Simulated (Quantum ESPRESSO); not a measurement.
# AlAs (F-43m) in Quantum ESPRESSO: a series of runs

The runs below take AlAs through single point, equation of state, with vdW-DF3-opt1.

All numbers are computed with Quantum ESPRESSO 7.5; they aren't measurements. Logs are shortened: lines on timing, memory, paths and dates and some standing lists are left out, and cuts for length are marked.

## 1. The structure

It takes space group F-43m (No. 216, cubic). Conventional cell: a = 5.661 Å, b = 5.661 Å, c = 5.661 Å, α = 90.00°, β = 90.00°, γ = 90.00°. Around As (site symmetry -43m) lie 4 Al at 2.45 Å. Al (site symmetry -43m) has 4 As at 2.45 Å as nearest neighbours.

## 2. Single point, vdW-DF3-opt1, 21.31 Å³/atom

The input, pw.in:

```
&CONTROL
  calculation = 'scf'
  prefix = 'pwscf'
  outdir = './tmp'
  pseudo_dir = './pseudo'
  tprnfor = .true.
  tstress = .true.
  disk_io = 'nowf'
/
&SYSTEM
  ibrav = 0
  nat = 2
  ntyp = 2
  ecutwfc = 84
  nbnd = 15
  input_dft = 'vdw-df3-opt1'
  occupations = 'smearing'
  smearing = 'fd'
  degauss = 0.00367493
/
&ELECTRONS
  conv_thr = 4d-10
  electron_maxstep = 120
  mixing_beta = 0.5
/
ATOMIC_SPECIES
As    74.9216 As.upf
Al    26.9815 Al.upf
CELL_PARAMETERS angstrom
   0.0000000000    2.7726205221    2.7726205221
   2.7726205221    0.0000000000    2.7726205221
   2.7726205221    2.7726205221    0.0000000000
ATOMIC_POSITIONS crystal
As     0.7500000000    0.7500000000    0.7500000000
Al     0.0000000000    0.0000000000    0.0000000000
K_POINTS automatic
8 8 8 0 0 0
```

Potentials or basis: PseudoDojo 0.4.1 SR PBE standard.

The run is started by

```console
> OMP_NUM_THREADS=1 pw.x -in pw.in > pw.out
```

pw.out:

```text
This program is part of the open-source Quantum ESPRESSO suite
     for quantum simulation of materials; please cite
         "P. Giannozzi et al., J. Phys.:Condens. Matter 21 395502 (2009);
         "P. Giannozzi et al., J. Phys.:Condens. Matter 29 465901 (2017);
         "P. Giannozzi et al., J. Chem. Phys. 152 154105 (2020);
     in publications or presentations arising from this work. More details at

     IMPORTANT: XC functional enforced from input :
     Exchange-correlation= VDW-DF3-OPT1
                           (   1   4  45   0   3   0   0)
     Any further DFT definition will be discarded
     Please, verify this is what you really want

     Message from routine setup:
     using ibrav=0 with symmetry is DISCOURAGED, use correct ibrav instead

     G-vector sticks info
     --------------------
     sticks:   dense  smooth     PW     G-vecs:    dense   smooth      PW
     Sum        1273    1273    367                29939    29939    4693

     Using Slab Decomposition

     bravais-lattice index     =            0
     lattice parameter (alat)  =       7.4098  a.u.
     unit-cell volume          =     287.6722 (a.u.)^3
     number of atoms/cell      =            2
     number of atomic types    =            2
     number of electrons       =        18.00
     number of Kohn-Sham states=           15
     kinetic-energy cutoff     =      84.0000  Ry
     charge density cutoff     =     336.0000  Ry
     scf convergence threshold =      4.0E-10
     mixing beta               =       0.5000
     number of iterations used =            8  plain     mixing
     Exchange-correlation= VDW-DF3-OPT1
                           (   1   4  45   0   3   0   0)

     celldm(1)=   7.409763  celldm(2)=   0.000000  celldm(3)=   0.000000
     celldm(4)=   0.000000  celldm(5)=   0.000000  celldm(6)=   0.000000

     crystal axes: (cart. coord. in units of alat)
               a(1) = (   0.000000   0.707107   0.707107 )
               a(2) = (   0.707107   0.000000   0.707107 )
               a(3) = (   0.707107   0.707107   0.000000 )

     reciprocal axes: (cart. coord. in units 2 pi/alat)
               b(1) = ( -0.707107  0.707107  0.707107 )
               b(2) = (  0.707107 -0.707107  0.707107 )
               b(3) = (  0.707107  0.707107 -0.707107 )

     PseudoPot. # 1 for As read from file:
     As.upf
     Pseudo is Norm-conserving + core correction, Zval = 15.0
     Generated using ONCVPSP code by D. R. Hamann
     Using radial grid of 1358 points,  6 beta functions with:
                l(1) =   0
                l(2) =   0
                l(3) =   1
                l(4) =   1
                l(5) =   2
                l(6) =   2

     PseudoPot. # 2 for Al read from file:
     Al.upf
     Pseudo is Norm-conserving + core correction, Zval =  3.0
     Generated using ONCVPSP code by D. R. Hamann
     Using radial grid of 1876 points,  6 beta functions with:
                l(1) =   0
                l(2) =   0
                l(3) =   1
                l(4) =   1
                l(5) =   2
                l(6) =   2

     atomic species   valence    mass     pseudopotential
     As               15.00    74.92160     As( 1.00)
     Al                3.00    26.98150     Al( 1.00)

     24 Sym. Ops. (no inversion) found

   Cartesian axes

     site n.     atom                  positions (alat units)
         1        As     tau(   1) = (   1.0606602   1.0606602   1.0606602  )
         2        Al     tau(   2) = (   0.0000000   0.0000000   0.0000000  )

     number of k points=    29  Fermi-Dirac smearing, width (Ry)=  0.0037
                       cart. coord. in units 2pi/alat
        k(    1) = (   0.0000000   0.0000000   0.0000000), wk =   0.0039062
        k(    2) = (   0.0883883   0.0883883  -0.0883883), wk =   0.0312500
        k(    3) = (   0.1767767   0.1767767  -0.1767767), wk =   0.0312500
        k(    4) = (   0.2651650   0.2651650  -0.2651650), wk =   0.0312500
        k(    5) = (  -0.3535534  -0.3535534   0.3535534), wk =   0.0156250
        k(    6) = (   0.1767767   0.0000000   0.0000000), wk =   0.0234375
[... 21 lines left out ...]
        k(   28) = (  -0.7071068   0.1767767  -0.0000000), wk =   0.0468750
        k(   29) = (  -0.7071068   0.3535534   0.0000000), wk =   0.0234375

     Dense  grid:    29939 G-vectors     FFT dimensions: (  45,  45,  45)

     Initial potential from superposition of free atoms

     starting charge      17.9973, renormalised to      18.0000

     %%%%%%%%%%%%%%%%%%%%%%%%%%%%%%%%%%%%%%%%%%%%%%%%%%%%%%%%%%%%%%%%%%%%%%%%
     %                                                                      %
     % You are using vdW-DF, which was implemented by the Thonhauser group. %
     % Please cite the following two papers that made this development      %
     % possible and the two reviews that describe the various versions:     %
     %                                                                      %
     %   T. Thonhauser et al., PRL 115, 136402 (2015).                      %
     %   T. Thonhauser et al., PRB 76, 125112 (2007).                       %
     %   K. Berland et al., Rep. Prog. Phys. 78, 066501 (2015).             %
     %   D.C. Langreth et al., J. Phys.: Condens. Matter 21, 084203 (2009). %
     %                                                                      %
     % If you are calculating stress with vdW-DF, please also cite:         %
     %                                                                      %
     %   R. Sabatini et al., J. Phys.: Condens. Matter 24, 424209 (2012).   %
     %                                                                      %
     %%%%%%%%%%%%%%%%%%%%%%%%%%%%%%%%%%%%%%%%%%%%%%%%%%%%%%%%%%%%%%%%%%%%%%%%

     %%%%%%%%%%%%%%%%%%%%%%%%%%%%%%%%%%%%%%%%%%%%%%%%%%%%%%%%%%%%%%%%%%%%%%%%
     %                                                                      %
     %  vdW-DF NEWS:                                                        %
     %                                                                      %
     %  * vdW-DF3 is now available. DOI: 10.1021/acs.jctc.0c00471           %
     %    use with input_dft = 'vdW-DF3-opt1' or 'vdW-DF3-opt2'             %
     %                                                                      %
[... 8 lines left out ...]

     Starting wfcs are   13 randomized atomic wfcs +    2 random wfcs

     Self-consistent Calculation

     iteration #  1     ecut=    84.00 Ry     beta= 0.50
     Davidson diagonalization with overlap
     ethr =  1.00E-02,  avg # of iterations =  6.7

     Threshold (ethr) on eigenvalues was too large:
     Diagonalizing with lowered threshold

     Davidson diagonalization with overlap
     ethr =  4.67E-04,  avg # of iterations =  2.6

     total energy              =    -216.56149532 Ry
     estimated scf accuracy    <       0.08524960 Ry

     iteration #  2     ecut=    84.00 Ry     beta= 0.50
     Davidson diagonalization with overlap
     ethr =  4.74E-04,  avg # of iterations =  2.3
[... 36 lines left out ...]
     total energy              =    -216.56915711 Ry
     estimated scf accuracy    <       0.00000002 Ry

     iteration #  8     ecut=    84.00 Ry     beta= 0.50
     Davidson diagonalization with overlap
     ethr =  1.02E-10,  avg # of iterations =  2.0

     End of self-consistent calculation

          k = 0.0000 0.0000 0.0000 (  3719 PWs)   bands (ev):

   -27.0607 -27.0607 -27.0607 -27.0449 -27.0449  -5.1976   7.0517   7.0517
     7.0517   9.5409  11.5716  11.5716  11.5716  16.3282  16.3496

          k = 0.0884 0.0884-0.0884 (  3752 PWs)   bands (ev):

   -27.0607 -27.0605 -27.0605 -27.0448 -27.0448  -5.0348   5.6221   6.8860
     6.8860  10.2213  11.8646  11.8646  12.0255  15.6831  15.6831

          k = 0.1768 0.1768-0.1768 (  3741 PWs)   bands (ev):
[... 6 lines left out ...]
   -27.0604 -27.0596 -27.0596 -27.0447 -27.0447  -3.9888   1.9390   6.2974
     6.2974   9.6039  12.0162  12.0162  14.9552  16.9886  16.9886

          k =-0.3536-0.3536 0.3536 (  3750 PWs)   bands (ev):

   -27.0603 -27.0595 -27.0595 -27.0446 -27.0446  -3.6680   1.2595   6.2025
     6.2025   9.4696  11.8779  11.8779  14.9243  18.7463  19.0208

          k = 0.1768 0.0000 0.0000 (  3747 PWs)   bands (ev):

   -27.0609 -27.0603 -27.0603 -27.0450 -27.0447  -4.9801   5.7023   6.5291
     6.5291  10.8761  10.9375  12.4192  12.4192  14.5820  16.6371

          k = 0.2652 0.0884-0.0884 (  3726 PWs)   bands (ev):

   -27.0609 -27.0599 -27.0599 -27.0450 -27.0445  -4.6210   4.1296   6.1273
     6.1829  10.6083  11.5268  12.8768  13.0433  14.9054  16.6734

          k = 0.3536 0.1768-0.1768 (  3752 PWs)   bands (ev):
[... 11 lines left out ...]
   -27.0602 -27.0595 -27.0594 -27.0447 -27.0446  -3.7158   1.6928   5.1447
     6.1617  10.3479  11.8025  12.3640  15.3145  16.5048  17.2995

          k =-0.0884-0.2652 0.2652 (  3738 PWs)   bands (ev):

   -27.0604 -27.0599 -27.0597 -27.0448 -27.0446  -4.2607   2.9772   5.3155
     6.5530  10.6898  12.1371  12.3137  13.8044  14.8548  17.2026

          k = 0.0000-0.1768 0.1768 (  3719 PWs)   bands (ev):

   -27.0606 -27.0603 -27.0601 -27.0449 -27.0447  -4.7735   4.5766   5.9450
     6.8896  10.8779  11.7192  11.9777  13.0735  14.6904  16.0401

          k = 0.3536 0.0000 0.0000 (  3727 PWs)   bands (ev):

   -27.0613 -27.0594 -27.0594 -27.0453 -27.0442  -4.3690   3.8164   5.6447
     5.6447   9.7372  10.9873  14.2363  14.2363  14.8853  17.4983

          k = 0.4419 0.0884-0.0884 (  3738 PWs)   bands (ev):

   -27.0613 -27.0590 -27.0589 -27.0453 -27.0441  -3.8957   2.7403   4.9970
     5.3616   9.6304  10.9631  14.0602  14.6632  17.1731  18.4800

          k =-0.1768-0.5303 0.5303 (  3737 PWs)   bands (ev):

   -27.0608 -27.0590 -27.0587 -27.0452 -27.0441  -3.4240   1.8663   4.1871
     5.3631   9.6699  12.4293  13.7819  14.2645  17.8087  18.9311

          k =-0.0884-0.4419 0.4419 (  3736 PWs)   bands (ev):

   -27.0603 -27.0593 -27.0589 -27.0449 -27.0444  -3.3546   1.7823   3.7407
     5.6460   9.9971  13.2209  13.8110  14.9308  16.0521  16.4403

          k = 0.0000-0.3536 0.3536 (  3759 PWs)   bands (ev):

   -27.0601 -27.0596 -27.0594 -27.0447 -27.0447  -3.7613   2.3950   4.0276
     6.1225  10.6277  13.0598  13.2193  13.7089  14.8935  17.7868

          k = 0.5303-0.0000 0.0000 (  3748 PWs)   bands (ev):

   -27.0617 -27.0585 -27.0585 -27.0456 -27.0438  -3.5477   2.2113   5.0005
     5.0005   8.8017   9.8251  16.3376  16.3376  17.5132  18.9226

          k =-0.0884-0.6187 0.6187 (  3746 PWs)   bands (ev):

   -27.0615 -27.0583 -27.0583 -27.0455 -27.0438  -3.1947   1.7279   4.2774
     4.9302   8.9153  10.2756  16.3073  16.4684  18.4935  19.2751

          k = 0.0000-0.5303 0.5303 (  3741 PWs)   bands (ev):

   -27.0609 -27.0587 -27.0584 -27.0453 -27.0440  -3.1099   1.7687   3.4228
     5.1664   9.3110  12.2156  15.5790  15.8148  16.2352  17.1302

          k =-0.7071 0.0000 0.0000 (  3740 PWs)   bands (ev):

   -27.0618 -27.0581 -27.0581 -27.0457 -27.0436  -3.0791   1.4771   4.7732
     4.7732   8.4220   9.4327  17.8914  17.8914  19.4357  20.1906

          k = 0.3536 0.1768 0.0000 (  3730 PWs)   bands (ev):

   -27.0609 -27.0595 -27.0594 -27.0451 -27.0444  -4.2010   3.2181   5.0008
     6.0399  10.7882  11.6593  12.4934  13.9022  15.5490  17.8935

          k =-0.2652-0.4419 0.6187 (  3741 PWs)   bands (ev):

   -27.0605 -27.0594 -27.0590 -27.0450 -27.0443  -3.6665   2.1400   4.3936
     5.6316  10.8914  11.7158  13.0880  14.2107  16.7709  18.0334

          k =-0.1768-0.3536 0.5303 (  3736 PWs)   bands (ev):
[... 6 lines left out ...]
   -27.0612 -27.0589 -27.0585 -27.0454 -27.0440  -3.4597   2.1343   4.3614
     4.9030   9.8963  10.9228  13.8590  16.2719  17.5940  18.7004

          k =-0.0884-0.4419 0.6187 (  3743 PWs)   bands (ev):

   -27.0607 -27.0592 -27.0583 -27.0452 -27.0441  -3.1593   1.8349   3.6568
     4.7279  10.3321  12.3706  13.4122  15.5596  16.5783  19.1283

          k = 0.0000-0.3536 0.5303 (  3743 PWs)   bands (ev):

   -27.0602 -27.0596 -27.0585 -27.0450 -27.0443  -3.2654   1.9608   3.5002
     5.0671  10.8246  12.5454  13.3928  15.1427  16.0603  17.4079

          k =-0.7071 0.1768-0.0000 (  3754 PWs)   bands (ev):

   -27.0613 -27.0586 -27.0581 -27.0455 -27.0438  -3.0607   1.6474   4.2065
     4.3697   9.5495  10.6017  15.5420  16.3460  18.0938  20.0102

          k =-0.7071 0.3536 0.0000 (  3736 PWs)   bands (ev):

   -27.0603 -27.0596 -27.0581 -27.0452 -27.0441  -3.0420   1.8788   3.6669
     4.0596  11.4208  13.0514  13.0714  13.2778  18.1345  20.0119

     the Fermi energy is     7.7443 ev

!    total energy              =    -216.56915711 Ry
     estimated scf accuracy    <          1.3E-10 Ry
     smearing contrib. (-TS)   =      -0.00000000 Ry
     internal energy E=F+TS    =    -216.56915711 Ry

     The total energy is F=E-TS. E is the sum of the following terms:
     one-electron contribution =    -131.37975275 Ry
     hartree contribution      =      73.53287337 Ry
     xc contribution           =     -49.45293929 Ry
     ewald contribution        =    -109.26933844 Ry

     convergence has been achieved in   8 iterations

     Forces acting on atoms (cartesian axes, Ry/au):

     atom    1 type  1   force =     0.00000000    0.00000000    0.00000000
     atom    2 type  2   force =    -0.00000000   -0.00000000   -0.00000000

     Total force =     0.000000     Total SCF correction =     0.000000

     Computing stress (Cartesian axis) and pressure

          total   stress  (Ry/bohr**3)                   (kbar)     P=       60.33
   0.00041010   0.00000000   0.00000000           60.33        0.00        0.00
   0.00000000   0.00041010   0.00000000            0.00       60.33        0.00
   0.00000000   0.00000000   0.00041010            0.00        0.00       60.33

=------------------------------------------------------------------------------=
   JOB DONE.
=------------------------------------------------------------------------------=
```

Run time: 73 s. Hardware: 1 thread of Intel Xeon 6985P-C at 2.30GHz (Granite Rapids), shared host; peak memory 0.14 GiB.

Results:

- Free energy: -2946.5735 eV
- Pressure: 6.0 GPa
- Band gap on the k mesh: 1.37 eV, indirect (least direct gap 2.49 eV)

Caveat: the potentials were made for another functional, which shifts forces and pressure.

## 3. Single point, vdW-DF3-opt1, 21.77 Å³/atom

Edit pw.in of step 2 so:

```diff
@@ -29,5 +29,5 @@
 CELL_PARAMETERS angstrom
-   0.0000000000    2.7726205221    2.7726205221
-   2.7726205221    0.0000000000    2.7726205221
-   2.7726205221    2.7726205221    0.0000000000
+   0.0000000000    2.7921466621    2.7921466621
+   2.7921466621    0.0000000000    2.7921466621
+   2.7921466621    2.7921466621    0.0000000000
 ATOMIC_POSITIONS crystal
```

Potentials or basis: PseudoDojo 0.4.1 SR PBE standard.

The run is started by

```console
> OMP_NUM_THREADS=1 pw.x -in pw.in > pw.out
```

It took 73 s on 1 thread of Intel Xeon 6985P-C at 2.30GHz (Granite Rapids), shared host; peak memory 0.14 GiB.

It converged, with:

```
Free energy            : -2946.6021 eV
Pressure               : 4.1 GPa
Band gap on the k mesh : 1.41 eV, indirect (least direct gap 2.32 eV)
```

Caveat: the potentials were made for another functional, which shifts forces and pressure.

## 4. Single point, vdW-DF3-opt1, 22.22 Å³/atom

Edit pw.in of step 3 so:

```diff
@@ -29,5 +29,5 @@
 CELL_PARAMETERS angstrom
-   0.0000000000    2.7921466621    2.7921466621
-   2.7921466621    0.0000000000    2.7921466621
-   2.7921466621    2.7921466621    0.0000000000
+   0.0000000000    2.8114034545    2.8114034545
+   2.8114034545    0.0000000000    2.8114034545
+   2.8114034545    2.8114034545    0.0000000000
 ATOMIC_POSITIONS crystal
```

The run is started by

```console
> OMP_NUM_THREADS=1 pw.x -in pw.in > pw.out
```

It took 75 s on 1 thread of Intel Xeon 6985P-C at 2.30GHz (Granite Rapids), shared host; peak memory 0.14 GiB.

The run converged. Its results:

```yaml
Free_energy: -2946.6203 eV
Pressure: 2.4 GPa
Band_gap_on_the_k_mesh: 1.44 eV, indirect (least direct gap 2.15 eV)
```

Caveat: the potentials were made for another functional, which shifts forces and pressure.

## 5. Single point, vdW-DF3-opt1, 22.67 Å³/atom

Edit pw.in of step 4 so:

```diff
@@ -29,5 +29,5 @@
 CELL_PARAMETERS angstrom
-   0.0000000000    2.8114034545    2.8114034545
-   2.8114034545    0.0000000000    2.8114034545
-   2.8114034545    2.8114034545    0.0000000000
+   0.0000000000    2.8304000000    2.8304000000
+   2.8304000000    0.0000000000    2.8304000000
+   2.8304000000    2.8304000000    0.0000000000
 ATOMIC_POSITIONS crystal
```

The run is started by

```console
> OMP_NUM_THREADS=1 pw.x -in pw.in > pw.out
```

Run time: 77 s. Hardware: 1 thread of Intel Xeon 6985P-C at 2.30GHz (Granite Rapids), shared host; peak memory 0.14 GiB.

Results (log left out):

```yaml
Free_energy: -2946.6291 eV
Pressure: 0.8 GPa
Band_gap_on_the_k_mesh: 1.47 eV, indirect (least direct gap 1.99 eV)
```

Caveat: the potentials were made for another functional, which shifts forces and pressure.

## 6. Single point, vdW-DF3-opt1, 23.13 Å³/atom

Edit pw.in of step 5 so:

```diff
@@ -29,5 +29,5 @@
 CELL_PARAMETERS angstrom
-   0.0000000000    2.8304000000    2.8304000000
-   2.8304000000    0.0000000000    2.8304000000
-   2.8304000000    2.8304000000    0.0000000000
+   0.0000000000    2.8491449171    2.8491449171
+   2.8491449171    0.0000000000    2.8491449171
+   2.8491449171    2.8491449171    0.0000000000
 ATOMIC_POSITIONS crystal
```

Potentials or basis: PseudoDojo 0.4.1 SR PBE standard.

The run is started by

```console
> OMP_NUM_THREADS=1 pw.x -in pw.in > pw.out
```

Run time: 76 s. Hardware: 1 thread of Intel Xeon 6985P-C at 2.30GHz (Granite Rapids), shared host; peak memory 0.14 GiB.

The run converged. Its results:

```yaml
Free_energy: -2946.6294 eV
Pressure: -0.6 GPa
Band_gap_on_the_k_mesh: 1.50 eV, indirect (least direct gap 1.84 eV)
```

Caveat: the potentials were made for another functional, which shifts forces and pressure.

## 7. Single point, vdW-DF3-opt1, 23.58 Å³/atom

Edit pw.in of step 6 so:

```diff
@@ -29,5 +29,5 @@
 CELL_PARAMETERS angstrom
-   0.0000000000    2.8491449171    2.8491449171
-   2.8491449171    0.0000000000    2.8491449171
-   2.8491449171    2.8491449171    0.0000000000
+   0.0000000000    2.8676463766    2.8676463766
+   2.8676463766    0.0000000000    2.8676463766
+   2.8676463766    2.8676463766    0.0000000000
 ATOMIC_POSITIONS crystal
```

The run is started by

```console
> OMP_NUM_THREADS=1 pw.x -in pw.in > pw.out
```

Wall time 75 s (1 thread of Intel Xeon 6985P-C at 2.30GHz (Granite Rapids), shared host); peak memory 0.15 GiB.

It converged, with:

```yaml
Free_energy: -2946.6221 eV
Pressure: -1.9 GPa
Band_gap_on_the_k_mesh: 1.53 eV, indirect (least direct gap 1.69 eV)
```

Caveat: the potentials were made for another functional, which shifts forces and pressure.

## 8. Single point, vdW-DF3-opt1, 24.04 Å³/atom

Edit pw.in of step 7 so:

```diff
@@ -29,5 +29,5 @@
 CELL_PARAMETERS angstrom
-   0.0000000000    2.8676463766    2.8676463766
-   2.8676463766    0.0000000000    2.8676463766
-   2.8676463766    2.8676463766    0.0000000000
+   0.0000000000    2.8859121326    2.8859121326
+   2.8859121326    0.0000000000    2.8859121326
+   2.8859121326    2.8859121326    0.0000000000
 ATOMIC_POSITIONS crystal
```

The run is started by

```console
> OMP_NUM_THREADS=1 pw.x -in pw.in > pw.out
```

Wall time 75 s (1 thread of Intel Xeon 6985P-C at 2.30GHz (Granite Rapids), shared host); peak memory 0.15 GiB.

The run converged. Its results:

| Property | Result |
| --- | --- |
| Free energy | -2946.6079 eV |
| Pressure | -3.1 GPa |
| Band gap on the k mesh | 1.54 eV, direct |

Caveat: the potentials were made for another functional, which shifts forces and pressure.

## 9. Equation of state, vdW-DF3-opt1

Potentials or basis: PseudoDojo 0.4.1 SR PBE standard.

No new run: the results of the series are fitted here.

What came out:

```
Equilibrium volume                      : 22.92 Å³/atom
Bulk modulus                            : 71 GPa
Pressure derivative of the bulk modulus : 4.3
```

Energy against volume, from the lowest point:
| volume (Å³/atom) | energy (meV/atom) |
| --- | --- |
| 21.314 | 27.94 |
| 21.768 | 13.64 |
| 22.221 | 4.55 |
| 22.675 | 0.16 |
| 23.128 | 0.00 |
| 23.582 | 3.65 |
| 24.035 | 10.74 |

Caveat: the potentials were made for another functional, which shifts forces and pressure. Zero-point motion and thermal expansion aren't in these numbers.
